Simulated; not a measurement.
**HfW$_{2}$: enthalpy against pressure**

HfW$_{2}$, Fd-3m, a = 7.586 Å. The structure is a COD entry; whether it is the stable form wasn't checked. The program: r2SCAN, PAW, 500 eV, Γ-centred 8×8×8 mesh on 6 atoms, Gaussian smearing 0.10 eV; no spin polarisation. Cell and atoms are relaxed at each pressure, and no other structure is tried, so the rows at high pressure may lie past a change of phase. y is the enthalpy over the state at zero pressure; there V0 = 18.189 Å³/atom. The pressures are the targets, met within 0.02 GPa.

| P (GPa) | y (eV/atom) |
| --- | --- |
| -3.0 | -0.3429 |
| 0.0 | 0.0000 |
| 3.0 | 0.3385 |
| 8.0 | 0.8934 |
| 15.0 | 1.6525 |
| 30.0 | ? |
| 60.0 | 6.1628 |

Q: Fit y = c1 P + c2 P² + c3 P³ to the other rows, say what c1 and c2 mean, and predict the missing value.

A: Least squares on the rows shown. y = 0.11354 P − 0.00024031 P² + 9.9638×10⁻⁷ P³. Since dH/dP = V, c1 is V0: 0.11354 eV/GPa × 160.2 = 18.189 Å³ against 18.189; c2 = −V0/(2B0) gives B0 = 236 GPa, where a Birch–Murnaghan fit to the volumes of the same runs (not shown) gives 230 GPa. At P = 30.0 the fit asked for gives 3.2168 eV/atom. The run gave 3.2190 eV/atom, so the fit is 0.0022 eV/atom too low, 0.034 % of the span of the series, against an rms of 0.0001 eV/atom on the fitted rows. With a term in P⁴ added, a fit to the same known rows predicts 3.2190 eV/atom, so most of the miss is curvature that the known rows already hold.

The mesh isn't the same in all rows (8×8×8, 10×10×10). Spin–orbit coupling is left out, which can shift energies with elements as heavy as these.

Time and hardware: 7 of the runs behind this (inputs of 6 atoms) took 25 s to 2.3 min of wall time each (median 39 s), on one thread of AMD EPYC 9R45 (Zen 5) or Arm Neoverse V1. Among them: r2SCAN cell relaxation, 2.3 min. Launch command: `dft run input.yaml --threads 1 --pin off --max-ram 2560MiB --backend cpu --events-out ev --progress --plain --runs-dir out`. The hosts were shared with other jobs. The program was a development build.
